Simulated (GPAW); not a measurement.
LaAs:

```
La As
1.0
     3.90118    0.00000    0.00000
     0.00000    3.90118    0.00000
     0.00000    0.00000    3.38872
La As
1 1
Direct
  0.00000 0.00000 0.00000
  0.50000 0.50000 0.50000
```

The cell comes from a database or a generator and needn't be the stable form of this composition.

Base run:

```yaml
Program: GPAW 26.7.0
Functional: LDA
Potentials_or_basis: the program's PAW data sets (release 1.2.1) made for this functional
Cutoff: 800 eV
Basis: pw
k_mesh: 7 × 7 × 8
Occupations: gaussian, width 0.02 eV
Spin: no spin polarisation
```

Its results: pressure -4.8 GPa.

Problem. The run is repeated on the same cell with these changes: occupations from gaussian, width 0.02 eV to gaussian, width 0.01 eV; hubbard terms from none to La f U = 5 eV. What comes out?

Solution. Pressure -4.0 GPa.

Caveats: one-centre terms of the f shell are cut off; U without spin polarisation on a metal has little footing (some runs); the U is typed as a test and isn't derived for this compound (some runs).

Wall times with 2 atoms in the input: LDA single point, 39 s; LDA+U band structure, 98 s. They ran on one thread of Arm Neoverse V2. Each time covers all that its run computed. The hosts were shared with other jobs.
